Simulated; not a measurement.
Input for the program (plane-wave DFT, PAW):

```yaml
crystal:
  lattice:
    - [-2.0250171922, 2.0250171922, 3.3721402092]
    - [2.0250171922, -2.0250171922, 3.3721402092]
    - [2.0250171922, 2.0250171922, -3.3721402092]
  atoms:
    - { symbol: Sr, position: [0.0, 0.0, 0.0] }
    - { symbol: C, position: [0.4065836858, 0.4065836858, 0.0] }
    - { symbol: C, position: [0.5934163142, 0.5934163142, 0.0] }
basis:
  ecutwfc: 420
kpoints:
  mp_grid: { grid: [10, 10, 10] }
hamiltonian:
  xc: pbesol
scf:
  occupations: { method: gaussian, width: 0.02 }
  n_extra_bands: 12
output:
  forces: false
  stress: false
  eigenvalues: true
  optics: { e_range: [0, 14], sigma: 0.1, nscf_kmesh: { grid: [15, 15, 15] } }
checkpoint:
  read: start.run
  write: ck
  compress: false
  write_wavefunctions: false
  write_every: 100000
```

Run as
```bash
dft run input.yaml --threads 1 --pin off --max-ram 2560MiB --backend cpu --events-out ev --progress --plain --runs-dir out
```

The calculation used an electronic-structure code, DFT PBEsol, scalar-relativistic, plane waves, PAW.

Abridged output (final results; tables in files aren't shown):

```
SCF 1 converged in 6 iterations: F = -3985.312071 eV  dr2 = 2.24e-12
SCF converged after 6 iterations
Free energy (F): -3985.312071 eV
Harris-Foulkes:  -3985.312071 eV  (|F-HF|=9.09e-13)
Internal energy: -3985.312071 eV  (E = F + TS)
E sigma→0 (E₀):  -3985.312071 eV
Fermi energy:    5.663179 eV
--- Per-component energies (eV) ---
  E_band       = -106.437934
  E_kinetic    = 417.647355
  E_local      = -888.578039  (includes V_loc(G=0)·N_el)
  E_nonlocal   = 259.923956
  E_hartree    = 218.195625
  E_xc         = -265.238093
  E_vxc        = -277.604276  (∫ρ·V_xc dr)
  E_paw        = -2834.397151  (= ΣΔE_a)
  E_vpaw       = -54.218183  (= ΣTr[D̂ρ^β])
  E_aug_tail   = 0.000013  (compensation charges beyond the density's cutoff)
  E_ewald      = -893.042285
  E_core_change = 0.176548  (= ΣΔE_core)
  E_smearing   =  0.000000  (= −TS)
--- Band table (eV; the first three rows and the last of 102) ---
  k-point 0: bands = ["-28.0300", "-10.0411", "-10.0411", "-9.9409", "-7.4873", "2.6011", "2.6803", "4.0768", "4.0768", "8.3411", "8.3411", "9.4671", "10.3715", "11.7545", "14.7155", "14.8246", "15.5190", "15.5190", "18.5637", "22.9071", "22.9071"]
  k-point 1: bands = ["-28.0270", "-10.1144", "-10.0580", "-9.9478", "-7.3754", "2.5184", "2.6347", "3.8783", "4.0124", "8.0633", "8.7295", "9.8416", "10.7297", "12.2160", "14.6778", "14.8322", "15.2506", "15.7247", "18.9845", "21.1483", "21.5015"]
  k-point 2: bands = ["-28.0192", "-10.2473", "-10.1021", "-9.9662", "-7.1862", "2.3520", "2.4842", "3.7403", "3.8874", "7.4699", "9.7561", "10.8407", "11.2875", "13.4724", "13.5950", "14.5970", "15.5480", "17.0430", "18.5332", "19.4846", "19.7752"]
  k-point 101: bands = ["-28.0148", "-10.1962", "-10.0982", "-10.0982", "-7.3313", "1.2327", "3.6977", "3.6977", "4.9230", "8.1893", "11.0334", "11.8066", "11.8066", "12.4050", "13.5207", "13.5207", "14.9304", "15.1769", "17.9360", "17.9360", "20.1693"]
```

The calculation finished and met its thresholds.

The run took 57 s on 1 thread of Arm Neoverse V2, on a shared host, peak memory 1.2 GiB.

The run starts from the saved density of an earlier one, so iterations and time are fewer than from atoms.